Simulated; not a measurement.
**Where the states of SnPd$_{3}$ lie**

Space group Pm-3m (No. 221). a = 4.007 Å, b = 4.007 Å, c = 4.007 Å, α = 90.00°, β = 90.00°, γ = 90.00°
```csv
atom,site,symmetry,x,y,z
Sn,1a,m-3m,0.0000,0.0000,0.0000
Pd,3c,4/mm.m,0.0000,0.5000,0.5000
```

The runs use the primitive cell with vectors (4.007, 0.000, 0.000), (0.000, 4.007, 0.000), (0.000, 0.000, 4.007) Å, to which the k mesh refers.

Structure from Materials Project entry mp-718 (possibly hypothetical), not relaxed further.

Spin polarisation is left out, and whether a magnetic state lies lower isn't shown here.

Spin–orbit coupling is left out, though it moves levels of the heavy atoms by tenths of an eV or more.

Level of theory: DFT, PBE, all-electron LAPW, scalar-relativistic.

The runs use a Γ-centred 10×10×10 k mesh, Fermi–Dirac smearing of 0.03 eV, basis error target 0.5 meV/atom, no spin polarisation.

States per eV and cell, averaged over 0.6 eV, from -10.0 to 5.4 eV, with energies (bin centres) from the Fermi level; empty bins are left out. The partial columns, the largest 3 alone, are projections on Löwdin-orthogonalised atomic shells (those that the program's projection atoms carry: the occupied ones and, for some elements, an empty d or f shell; other empty shells have no column), summed over atoms of an element. Weights on diffuse s and p shells depend on that basis and aren't pure angular character.

| E (eV) | total | Pd 4d | Sn 5p | Sn 5s |
| --- | --- | --- | --- | --- |
| -9.8 | 0.24 | 0.01 | 0.03 | 0.18 |
| -9.2 | 0.53 | 0.04 | 0.09 | 0.39 |
| -8.6 | 1.21 | 0.15 | 0.14 | 0.88 |
| -8.0 | 1.35 | 0.40 | 0.07 | 0.87 |
| -6.2 | 0.10 | 0.03 | 0.07 | 0.00 |
| -5.6 | 1.19 | 0.45 | 0.67 | 0.02 |
| -5.0 | 2.86 | 1.59 | 1.15 | 0.03 |
| -4.4 | 5.33 | 4.34 | 0.87 | 0.02 |
| -3.8 | 7.35 | 6.74 | 0.48 | 0.02 |
| -3.2 | 6.52 | 5.98 | 0.42 | 0.01 |
| -2.6 | 6.18 | 5.64 | 0.41 | 0.01 |
| -2.0 | 7.16 | 6.85 | 0.21 | 0.01 |
| -1.4 | 9.06 | 8.52 | 0.24 | 0.12 |
| -0.8 | 4.63 | 3.77 | 0.26 | 0.20 |
| -0.2 | 3.04 | 2.51 | 0.22 | 0.11 |
| 0.4 | 0.49 | 0.24 | 0.15 | 0.00 |
| 1.0 | 2.15 | 0.98 | 0.89 | 0.04 |
| 1.6 | 1.57 | 0.51 | 0.70 | 0.07 |
| 2.2 | 1.31 | 0.32 | 0.59 | 0.08 |
| 2.8 | 1.13 | 0.22 | 0.51 | 0.07 |
| 3.4 | 0.91 | 0.14 | 0.37 | 0.04 |
| 4.0 | 0.78 | 0.09 | 0.28 | 0.03 |
| 4.6 | 0.96 | 0.06 | 0.21 | 0.02 |
| 5.2 | 1.25 | 0.04 | 0.07 | 0.02 |

Problem. Which of the resolved shells contributes most within 0.3 eV of the Fermi level?

Solution. Pd 4d, with 82 % of all states there; Sn 5p follows with 9 %.

Problem. Where is the centre of the filled Pd 4d states between -14 eV and the top of the filled states?

Solution. -2.63 eV from the Fermi level.

Run time: the run behind this (4 atoms in its input) took 1.8 min on one thread (processor not recorded). The program was a development build.
